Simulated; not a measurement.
# InBi under changes of volume

One of the cells (29.752 Å³/atom); the others are scaled copies at fixed shape and fractional positions:

```
CELL_PARAMETERS angstrom
4.95890 0.00000 0.00000
0.00000 4.95890 0.00000
0.00000 0.00000 4.83960
ATOMIC_POSITIONS crystal
Bi 0.50000 0.00000 0.60820
Bi 0.00000 0.50000 0.39180
In 0.50000 0.50000 0.00000
In 0.00000 0.00000 0.00000
```

| Quantity | Value |
| --- | --- |
| Program | unnamed code |
| Functional | PBEsol |
| Potentials or basis | built-in PAW |
| Cutoff | 420 eV (not typed: the program's choice for these potentials) |
| k mesh | 6 × 6 × 6 |
| Occupations | fermi-dirac, width 0.05 eV |
| Spin | spin-orbit coupling, no magnetisation |

```tsv
volume (Å³/atom)	energy over the lowest point (meV/atom)	pressure (GPa)	largest force (eV/Å)
27.967	?	?	?
28.562	7.01	2.0	0.131
29.157	1.63	0.9	0.065
29.752	0.00	0.0	0.006
30.347	1.69	-0.9	0.048
30.942	6.30	-1.6	0.097
31.537	13.50	-2.3	0.142
```

What does the run at 27.967 Å³/atom give?

Energy over the lowest point 16.63 meV/atom; pressure 3.2 GPa; largest force 0.202 eV/Å.

Worked out: A Birch-Murnaghan fit of order 3 (a polynomial in V^(-2/3)) to the other rows has its minimum at 29.73 Å³/atom with B0 = V·E''(V) = 45 GPa and B' = 5.2 at fixed shape and positions, which overstates the stiffness. It gives 16.64 meV/atom at 27.967 Å³/atom, against the run's 16.63, and -dE/dV = 3.2 GPa, against 3.2.

Energies are extrapolated to zero smearing.

Caveats: the PAW data sets come from PBE, with cores solved anew for the run's functional, which leaves a small shift of forces and pressure.

Run times: 7 timed runs behind this (PBEsol single point with spin-orbit coupling; inputs of 4 atoms) needed 31 to 45 s of wall time each (median 32 s), on 2 threads of Arm Neoverse V1. Launch command: `dft run input.yaml --threads 2 --pin off --max-ram 5120MiB --backend cpu --events-out ev --progress --plain --runs-dir out`. The hosts were shared with other jobs. The program was a development build.
